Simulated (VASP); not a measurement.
Crystal: Na3ClO.

```xyz
5
Lattice="4.4960 0.0000 0.0000 0.0000 4.4960 0.0000 0.0000 0.0000 4.4960" Properties=species:S:1:pos:R:3 pbc="T T T"
Cl    2.2480    2.2480    2.2480
Na    0.0000    0.0000    2.2480
Na    0.0000    2.2480    0.0000
Na    2.2480    0.0000    0.0000
O     0.0000    0.0000    0.0000
```

```yaml
Program: VASP 6.6.1
Task: single point
Functional: PBE
Potentials_or_basis: VASP PAW PBE potentials, release 64 (Cl, Na_pv, O)
Cutoff: 520 eV
k_mesh: 6 × 6 × 6
Occupations: fermi-dirac, width 0.05 eV
Spin: no spin polarisation
```

On this cell: pressure 1.0 GPa; largest force zero by symmetry; band gap on the k mesh 2.11 eV, direct.

The same run follows on a disturbed copy (atoms moved at random, drawn with an rms of 0.05 Å):

```xyz
5
Lattice="4.4960 0.0000 0.0000 0.0000 4.4960 0.0000 0.0000 0.0000 4.4960" Properties=species:S:1:pos:R:3 pbc="T T T"
Cl    2.3162    2.2382    2.2611
Na    0.0274   -0.0016    2.2170
Na   -0.0465    2.3079   -0.0074
Na    2.2515    0.0277    0.0211
O     0.0226    0.0146    0.0171
```

Question: What does the disturbed cell give?

Answer: The energy moves by +3.8 meV/atom; pressure 1.1 GPa; largest force 0.344 eV/Å; band gap on the k mesh 2.11 eV, direct.

Forces on the atoms (eV/Å):
```
Cl  -0.034  0.037 -0.009
Na  -0.012  0.064  0.329
Na   0.038 -0.341 -0.028
Na   0.087  0.046 -0.046
O   -0.078  0.193 -0.247
```

Stress tensor (GPa, compression positive):
```
1.05 0.02 0.00
0.02 1.08 0.01
0.00 0.01 1.15
```

Of two timed runs behind this (PBE single point; inputs of 5 atoms), the shorter needed 41 s of wall time and the longer 3.2 min, on one MPI rank of Intel Xeon Platinum 8488C (Sapphire Rapids). Launch command: `mpirun -np 1 vasp_std > vasp.out`. The hosts were shared, so the times are rough.
